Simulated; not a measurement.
Superlattices of relaxed bulk AlAs (P6_3mc, not its usual structure, 23.49 Å³/atom, gap on the mesh 1.69 eV) and GaAs in the same structure; m/n counts planes of the exchanged element, first for AlAs. Cell and atoms are relaxed, and the formation energy counts from both relaxed end members.

Level of theory: DFT PBE, scalar-relativistic, plane waves, PAW.

Cutoff 420 eV, Gaussian smearing of 0.10 eV, energies at zero smearing, symmetry of each start kept, no spin polarisation.

| start | atoms | k mesh | formation energy (meV/atom) | volume (Å³/atom) | gap on the mesh (eV) |
| --- | --- | --- | --- | --- | --- |
| 2/1 along [001] | 12 | 12×12×2 | 1.6 | 23.56 | 0.91 |
| 4/2 along [001] | 12 | 12×12×2 | 0.8 | 23.56 | 0.95 |
| 1/5 along [001] | 12 | 12×12×2 | 0.8 | 23.66 | 0.34 |
| 4/4 along [001] | 16 | 12×12×2 | 0.6 | 23.60 | 0.69 |

Time and hardware: 9 timed runs behind this took 1.9 s to 3 min of wall time each (median 28 s), on 1 to 4 threads of AMD EPYC 7R43 (Zen 3) or Arm Neoverse V2 (where recorded). Some hosts were shared, and the program was a development build.
